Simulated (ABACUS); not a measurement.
BeCo: single point with PBE

BeCo:

```
Co Be
1.0
     2.60600    0.00000    0.00000
     0.00000    2.60600    0.00000
     0.00000    0.00000    2.60600
Co Be
1 1
Direct
  0.50000 0.50000 0.50000
  0.00000 0.00000 0.00000
```

```yaml
Program: ABACUS 3.10.1
Task: single point
Functional: PBE
Potentials_or_basis: PseudoDojo NC SR 0.4.1 PBE standard
Cutoff: 1361 eV
Density_cutoff: 5442 eV
Basis: DZP LCAO (the cutoffs set its grid)
k_mesh: 10 × 10 × 10
Occupations: fermi-dirac, width 0.05 eV
Spin: collinear spin, ferromagnetic start
Starting_moments: "[2.0, 0.0] μB"
Orbital_files: Co Co_confined-atom_7au_3s2p2d1f.orb, Be Be_confined-atom_7au_3s1p.orb
Radial_cutoff_of_the_potentials_pseudo_rcut: 10 bohr
SCF_threshold_on_the_density: 1e-07
Max_SCF_steps: 100
Eigensolver: genelpa
Mixing: broyden
Mixing_share: 0.4
Symmetry_key: 1
```

* Pressure: -0.7 GPa
* Band gap on the k mesh: none (metal or under the smearing width)
* Net moment: 0.50 μB per cell
* Absolute moment: 0.58 μB per cell
* Site moments: Co +0.56; Be -0.05 μB
* Mulliken charges: Co -0.06; Be +0.06 e

Levels at points of the mesh, in eV from the Fermi level:
Spin up:
```csv
k point,band 9,band 10,band 11,band 12,band 13,band 14
"(0.00, 0.00, 0.00)",-0.36,-0.36,-0.36,7.54,7.54,7.54
"(0.50, 0.00, 0.00)",-1.55,-1.55,-0.29,1.08,12.31,12.31
"(0.50, 0.50, 0.00)",-1.39,-1.07,-1.07,0.30,6.25,6.87
"(0.50, 0.50, 0.50)",0.34,0.34,6.62,6.62,6.62,7.04
```
Spin down:
```tsv
k point	band 6	band 7	band 8	band 9	band 10	band 11	band 12	band 13	band 14	band 15
(0.00, 0.00, 0.00)	-9.64	-2.50	-2.50	0.26	0.26	0.26	7.51	7.51	7.51	16.01
(0.50, 0.00, 0.00)	-5.99	-4.26	-2.00	-1.01	-1.01	0.34	1.54	12.33	12.33	18.14
(0.50, 0.50, 0.00)	-4.06	-2.14	-1.42	-1.42	-0.48	-0.48	0.83	6.49	7.14	12.29
(0.50, 0.50, 0.50)	-3.74	-3.74	-3.74	0.88	0.88	6.67	6.67	6.67	7.29	7.29
```

Run time: 14 s on 4 MPI ranks on Intel(R) Xeon(R) CPU @ 2.80GHz (Skylake/Cascade Lake), on a shared host, peak memory 0.4 GiB a rank.

Caveat: the atomic orbitals were generated for these runs and aren't a published set; Mulliken charges move with the basis; the basis of atomic orbitals isn't converged, which shifts pressures, moduli and gaps.
